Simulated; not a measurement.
**How much do the gradients of SiP2 depend on the method?**

Cell: an entry of the Crystallography Open Database (COD), ions relaxed with PBE at fixed cell.

Space group Pa-3 (No. 205); a = 5.6820 Å.

| site | Wyckoff | site symmetry | x | y | z |
| --- | --- | --- | --- | --- | --- |
| Si | 4a | .-3. | 0.0000 | 0.0000 | 0.0000 |
| P | 8c | .3. | 0.3902 | 0.3902 | 0.3902 |

One atom of each set is listed.

First run. Level of theory: DFT, PBE, plane waves and PAW, scalar-relativistic, 420 eV cutoff, Γ-centred 6×6×6 k-points, Fermi–Dirac smearing 0.05 eV.

```tsv
site	V_zz (10²¹ V/m²)	η
Si	-0.054	0.00
P	4.98	0.00
```

Second run. The same atoms and settings, except that the functional is r2SCAN and the cutoff is 500 eV.

(1) Given the first result, estimate the second.

## Answers

(1) 

```csv
site,V_zz,η,change of V_zz
Si,-0.10,0.00,-0.05
P,5.41,0.00,+0.43
```

The largest change of V_zz is on P, from 4.98 to 5.41. In per cent, |V_zz| changes by +9 on P (all sites that start above 2).

The run finds no gap above 0.1 eV (a metal, or nearly one), so the gradients can move by 10 % or more with the k-mesh.

Timing: of two timed runs behind this (inputs of 12 atoms), the shorter needed 27 s of wall time and the longer 46 s, on one thread of Intel Xeon Platinum 8488C (Sapphire Rapids). The hosts were shared, and the program was a development build.
